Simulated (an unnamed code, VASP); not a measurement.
**Two plane-wave programs on Nb2N**

```
CELL_PARAMETERS angstrom
3.15742 0.00000 0.00000
-1.57871 2.73441 0.00000
0.00000 0.00000 4.85669
ATOMIC_POSITIONS crystal
Nb 0.66667 0.33333 0.25242
Nb 0.33333 0.66667 0.74758
N 0.00000 0.00000 0.50000
```

The cell comes from a database or a generator and needn't be the stable form of this composition.

Alike in both runs: task single point; functional PBE; k mesh 9 × 9 × 6; occupations gaussian, width 0.1 eV; no spin polarisation.

```csv
,VASP,unnamed code
version,VASP 6.6.1,unnamed code
potentials or method,"VASP PAW PBE potentials, release 64 (Nb_sv, N)","scalar-relativistic, plane waves, PAW"
plane-wave cutoff (eV),520,420
valence electrons in the cell,31,31
```

```tsv
	VASP	unnamed code	unnamed code less VASP
gap on the k mesh at the Fermi level (eV)	none	none	-
pressure (GPa)	-4.0	-3.4	+0.58
largest component of the traceless stress (GPa)	0.98	0.99	+0.005
rms of the force components (eV/Å)	0.144	0.142	-0.0019
```

Atom by atom the forces differ by 0.002 eV/Å (rms over components). A gap of «none» marks a metal or a gap that the smearing closes.

Run times:

- unnamed code: 2.4 s of wall time on 1 thread (processor not recorded), started by `dft run input.yaml --threads 1 --pin off --max-ram 1331MiB --backend cpu --events-out ev --progress --plain --runs-dir out`.

Each time is that of a single run on a shared host, so it is rough. A run may also have computed things that aren't shown. The unnamed code was a development build. These times show the scale of the cost.
